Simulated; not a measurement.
WO2: the gap against volume

WO2, P4_2/mnm, a = 4.723 Å, c = 3.265 Å. The structure is a COD entry; whether it is the stable form wasn't checked. The program: PBE+U, PAW, 420 eV, Γ-centred 6×6×8 mesh on 6 atoms, Gaussian smearing 0.02 eV; U_eff W 6.20 eV; collinear spin, largest moment 1.0 μB. Shape and atoms are relaxed at each volume; x = ln(V/V0) with V0 = 12.141 Å³/atom. The gap is read at the mesh points alone.

| x | gap y (eV) |
| --- | --- |
| -0.0943 | 0.341 |
| -0.0619 | 0.453 |
| -0.0305 | 0.545 |
| 0.0000 | 0.620 |
| 0.0296 | 0.679 |
| 0.0583 | ? |
| 0.0953 | 0.755 |

Q: Fit a straight line to the other rows, give the volume deformation potential of the gap and its pressure coefficient, and predict the missing gap. B0 = 229.4 GPa.

A: Means x = -0.01030, y = 0.56550; Σ(Δx)² = 0.02298, ΣΔxΔy = 0.05018; the slope is their ratio. y = 0.5880 + 2.184 x. The slope is the deformation potential a = dE_g/d ln V = 2.18 eV, and dE_g/dP = −a/B0 = -9.52 meV/GPa. At x = 0.0583 the fit asked for gives 0.715 eV. The run gave 0.721 eV, so the fit is 0.006 eV too low, within the rms miss on the fitted rows (0.031 eV): the form describes this series only roughly. Note that the largest moment runs from 0.95 to 1.13 μB along the series.

The state reached may not be the lowest one. Spin-orbit coupling is left out, which matters for the bands of heavy elements. The gap lies between magnetic d or f levels as this functional and this order place them; the measured one can be wider, narrower or absent.

Cost: 7 runs of about 7.7 core-minutes in all, on Intel Xeon Platinum 8488C (Sapphire Rapids) (shared hosts).